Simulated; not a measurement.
Here is a calculation.

File input.yaml:

```yaml
crystal:
  lattice:
    - [4.72500306, 0.0, 0.0]
    - [0.0, 4.72500306, 0.0]
    - [0.0, 0.0, 4.72500306]
  atoms:
    - { symbol: Ge, position: [0.15763663, 0.15763663, 0.15763663] }
    - { symbol: Ge, position: [0.65763663, 0.34236337, 0.84236337] }
    - { symbol: Ge, position: [0.84236337, 0.65763663, 0.34236337] }
    - { symbol: Ge, position: [0.34236337, 0.84236337, 0.65763663] }
    - { symbol: Mn, position: [0.86288818, 0.86288818, 0.86288818], spin: 5.5 }
    - { symbol: Mn, position: [0.36288818, 0.63711182, 0.13711182], spin: 5.5 }
    - { symbol: Mn, position: [0.13711182, 0.36288818, 0.63711182], spin: 5.5 }
    - { symbol: Mn, position: [0.63711182, 0.13711182, 0.36288818], spin: 5.5 }
hamiltonian:
  xc: pbesol
  pseudopotentials: { kind: paw }
magnetization:
  spin_polarized: true
kpoints:
  mp_grid: { grid: [6, 6, 6] }
scf:
  occupations: { method: fermi_dirac, width: 0.05 }
output:
  forces: true
  stress: true
  eigenvalues: true
```

Potentials or basis: built-in PAW.

Command:

```sh
$ dft run input.yaml --threads 4 --pin off --max-ram 11264MiB --backend cpu --events-out ev --progress --plain --runs-dir out
```

(1) What does it give for the band gap on the k mesh?

(2) Estimate the net moment.

Answers

(1) none (metal or under the smearing width).

(2) 7.70 μB per cell.

The PBEsol single point behind this (8 atoms in its input) took 48 s of wall time on 4 threads of Arm Neoverse V1, with a peak memory of 1.4 GiB. The host was shared, so the time is rough. The program was a development build.
